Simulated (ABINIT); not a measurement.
Input of an ABINIT 10.8.3 (patched build) run:

The input run.abi:

```
# Datasets: one volume each
ndtset 7
getwfk -1
scalecart1 3*0.9795861087
scalecart2 3*0.9864848297
scalecart3 3*0.9932883884
scalecart4 3*1.0000000000
scalecart5 3*1.0066227096
scalecart6 3*1.0131594038
scalecart7 3*1.0196128224

# Pseudopotentials
pp_dirpath "./"
pseudos "Bi.GGA_PBE-JTH.xml"

# Structure
acell 3*1.0 Angstrom
rprim
    -1.9814305318     1.9814305318     1.9814305318
     1.9814305318    -1.9814305318     1.9814305318
     1.9814305318     1.9814305318    -1.9814305318
ntypat 1
znucl 83
natom 1
typat 1
xred
     0.0000000000     0.0000000000     0.0000000000

# Plane-wave basis
ecut 408.170794 eV
pawecutdg 30.0

# k points
kptopt 1
ngkpt 9 9 9
nshiftk 1
shiftk 0.0 0.0 0.0

# Exchange and correlation
ixc -106132
vdw_xc 7

# Bands and occupations
nband 12
occopt 3
tsmear 0.05 eV

# SCF cycle
nstep 100
tolvrs 1.0e-9

# Output
iomode 3
prtwf 1
prtden 0
prteig 0
prtebands 0
enunit 2
```

Potentials or basis: JTH PAW PBE v2.0.

Run with:

```console
$ abinit run.abi > log 2>&1
```

Problem. What does it give for the equilibrium volume?

Solution. 28.44 Å³/atom (rough: see the caveat).

Problem. What does it give for the bulk modulus?

Solution. 69 GPa (rough).

Energy against volume, from the lowest point:
```
volume (Å³/atom)  energy (meV/atom)
          29.250               0.00
          29.872               9.65
          30.495              23.23
          31.117              41.14
          31.739              62.58
          32.362              86.45
          32.984             113.51
```

Caveat: the cutoff is too short for stress, so the log's stress isn't used; pressures at fixed basis lie under the slope of the energies; the minimum lies near or beyond the end of the volumes run; the PAW data sets were made with another functional, which shifts forces and pressure a little.

Timing: the BP86+D3(BJ) equation of state behind this took 52 s (wall time) on one thread of Arm Neoverse V1. The host was shared with other jobs.
